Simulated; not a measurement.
# InP: equation of state with LDA

The system is InP.

```
In P
1.0
     4.16811    0.00000    0.00000
    -2.08406    3.60969    0.00000
     0.00000    0.00000    6.83999
In P
2 2
Direct
  0.33333 0.66667 0.00020
  0.66667 0.33333 0.50020
  0.33333 0.66667 0.37480
  0.66667 0.33333 0.87480
```

Measurements of this composition are mostly on another form, of space group No. 216.

```
Program             : unnamed code
Task                : equation of state
Functional          : LDA
Potentials or basis : built-in PAW
Cutoff              : 420 eV
Density cutoff      : 1680 eV
k mesh              : 7 × 7 × 4
Occupations         : fermi-dirac, width 0.05 eV
Spin                : no spin polarisation
```

| Item | Value |
| --- | --- |
| Equilibrium volume | 24.71 Å³/atom |
| Bulk modulus at fixed shape and positions | 71 GPa |
| Pressure derivative of the bulk modulus | 4.8 |

Energy against volume, from the lowest point:
| volume (Å³/atom) | energy (meV/atom) |
| --- | --- |
| 24.184 | 2.59 |
| 24.699 | 0.00 |
| 25.213 | 2.18 |
| 25.728 | 8.61 |
| 26.242 | 18.80 |
| 26.757 | 32.33 |
| 27.272 | 48.78 |

All runs of the series together: 41 s on 2 threads of Arm Neoverse N1, on a shared host.

Caveat: the cell was scaled at fixed shape and fractional positions, which overstates the stiffness of a crystal with free parameters, most of all of layers and chains.
